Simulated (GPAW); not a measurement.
Runs of GPAW 26.7.0 on InP. It takes space group P6_3mc (No. 186, hexagonal). The conventional cell has a = 4.168 Å, b = 4.168 Å, c = 6.840 Å, α = 90.00°, β = 90.00°, γ = 120.00°. In (site symmetry 3m) is surrounded by 4 P at 2.55 to 2.56 Å. P (site symmetry 3m) has 4 In at 2.55 to 2.56 Å as nearest neighbours. Measurements of this composition are mostly on another form, of space group No. 216.

| task | level | potentials or basis | spin | k mesh | cutoff (eV) | smearing | maxiter | band path | band points | spin axis theta (degrees) | spin axis phi (degrees) | mesh quality | gap on the mesh (eV) | pressure (GPa) |
| --- | --- | --- | --- | --- | --- | --- | --- | --- | --- | --- | --- | --- | --- | --- |
| band structure | PBEsol | PAW data sets generated in the run's folder for this functional, pw | off | 7 × 7 × 4 | 600 | fermi-dirac 0.05 eV | 150 | GMKGALHA,LM,KH | 80 | - | - | not flagged | 0.56 | -1.1 |
| band structure | PBEsol | PAW data sets generated in the run's folder for this functional, pw | SOC, no magnetisation | 7 × 7 × 4 | 600 | fermi-dirac 0.05 eV | 150 | GMKGALHA,LM,KH | 80 | 90 | 0 | not flagged | (a) | -1.1 |
| single point | PBEsol | PAW data sets generated in the run's folder for this functional, pw | off | 6 × 6 × 3 | 450 | fermi-dirac 0.05 eV | 120 | - | - | - | - | not flagged | 0.55 | -2.2 |
| band structure | r2SCAN | GPAW PAW data sets (gpaw-data 1.2.1), pw | off | 6 × 6 × 3 | 600 | fermi-dirac 0.05 eV | 150 | GMKGALHA,LM,KH | 100 | - | - | not flagged | (b) | -0.1 |
| band structure | PBEsol | PAW data sets generated in the run's folder for this functional, pw | off | 6 × 6 × 3 | 600 | fermi-dirac 0.05 eV | 150 | GMKGALHA,LM,KH | 100 | - | - | not flagged | 0.55 | -1.1 |

Alike in all rows: cell as given.

**Question.** Estimate the missing entries.

**Answer.** (a) 0.52; (b) 1.08.

Caveats: spin-orbit coupling is left out, which moves the levels of the heavy elements (some runs); spin-orbit coupling was added after a scalar SCF, so levels and gaps hold it while energy, forces, pressure and moments don't (some runs); this program's spin-orbit splittings come out too wide for heavy elements (some runs); the cutoff is short for stress and forces, so pressures can be off by a GPa or more (some runs); the PAW data sets were made with another functional, which shifts forces and pressure a little (some runs).

A k mesh can miss the band edges, and rows without SOC leave out spin-orbit coupling on In.

Wall time of the runs with 4 atoms in the input: PBEsol single point, 26 s on one thread of Arm Neoverse V2; PBEsol band structure (3 runs), 3.4 to 3.8 min each on one thread of Arm Neoverse V1; r2SCAN band structure, 12 min on one thread of Arm Neoverse V1. Each time covers all that its run computed. The hosts were shared with other jobs.
